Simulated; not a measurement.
# SnSb: under pressure

An exercise on one series of results from a longer session: the logs are not shown, and one member is left open.

Program: an electronic-structure code. Level of theory: DFT PBE, scalar-relativistic, plane waves, PAW. These are calculated values, not measurements.

## Starting point

The structure is cubic, space group Fm-3m (No. 225). The conventional cell has a = 6.190 Å, b = 6.190 Å, c = 6.190 Å, α = 90.00°, β = 90.00°, γ = 90.00°. Around Sn (site symmetry m-3m) lie 6 Sb at 3.10 Å. Sb (site symmetry m-3m) is surrounded by 6 Sn at 3.10 Å.

Structure file:

```cif
data_structure
_symmetry_space_group_name_H-M 'P 1'
_symmetry_Int_Tables_number 1
_cell_length_a 4.3772
_cell_length_b 4.3772
_cell_length_c 4.3772
_cell_angle_alpha 60.000
_cell_angle_beta 60.000
_cell_angle_gamma 60.000
_cell_volume 59.30
loop_
_atom_site_label
_atom_site_type_symbol
_atom_site_fract_x
_atom_site_fract_y
_atom_site_fract_z
_atom_site_occupancy
Sn1 Sn 0.00000 0.00000 0.00000 1
Sb1 Sb 0.50000 0.50000 0.50000 1
```

This cell was relaxed beforehand with the same method: volume 29.65 Å³/atom, gap on the mesh none (metal).

Set-up of the first run:

Input file input.yaml:

```yaml
crystal:
  lattice:
    - [0.0, 3.1146232682, 3.1146232682]
    - [3.1146232682, 0.0, 3.1146232682]
    - [3.1146232682, 3.1146232682, 0.0]
  atoms:
    - { symbol: Sn, position: [0.0, 0.0, 0.0] }
    - { symbol: Sb, position: [0.5, 0.5, 0.5] }
basis:
  ecutwfc: 420
kpoints:
  mp_grid: { grid: [12, 12, 12] }
hamiltonian:
  xc: pbe
scf:
  occupations: { method: gaussian, width: 0.1 }
output:
  forces: true
  stress: true
  eigenvalues: true
relax:
  adjacent_minimum: "off"
  f_tol: 0.008
  max_steps: 50
  cell: { stress_tol: 0.08, p_target: -2.0 }
```

Steps of the session up to this table: Relaxing at -2 GPa; Target pressure 2 GPa; 5 GPa; 10 GPa; Target pressure 20 GPa; 40 GPa.

One of the session's tables, all rows but one given; the rest of the session is left out.

Lengths are those of the vectors of the cell that was run:

```
P (GPa)  V (Å³/atom)  a (Å)  b (Å)  c (Å)  ΔH (eV/atom)
     -2        30.96  4.441  4.441  4.441        -0.377
      0        29.65  4.377  4.377  4.377         0.000
      2        28.59  4.324  4.324  4.324         0.363
      5            ?      ?      ?      ?             ?
     10        25.78  4.178  4.178  4.178         1.713
     20        23.63  4.058  4.058  4.058         3.249
     40        21.05  3.905  3.905  3.905         6.018
```

**Question.** Estimate the row for P (GPa) = 5.

Worked estimate for «V (Å³/atom)». A straight line through the neighbours (2, 28.59) and (10, 25.78) gives 28.59 + (25.78 − 28.59) × (5 − 2) / (10 − 2) = 27.54; a parabola fitted to 4 rows on both sides gives 27.45.

As computed: V (Å³/atom): 27.34; a (Å): 4.260; b (Å): 4.260; c (Å): 4.260; ΔH (eV/atom): 0.886. In «V (Å³/atom)» the line misses by +0.20 and the parabola by +0.11.

ΔH is E + PV over the energy at zero pressure; a, b and c are the vectors of the computed cell. 

Caveats from the session: Other structures may take over in this range; these runs cannot find them.

Run times: 7 timed runs behind this (inputs of 2 atoms) took 11 to 18 s of wall time each (median 13 s), on one thread of Intel Xeon Platinum 8375C (Ice Lake), where recorded. For example: PBE cell relaxation, 13 s. Some hosts were shared with other jobs. The program was a development build.
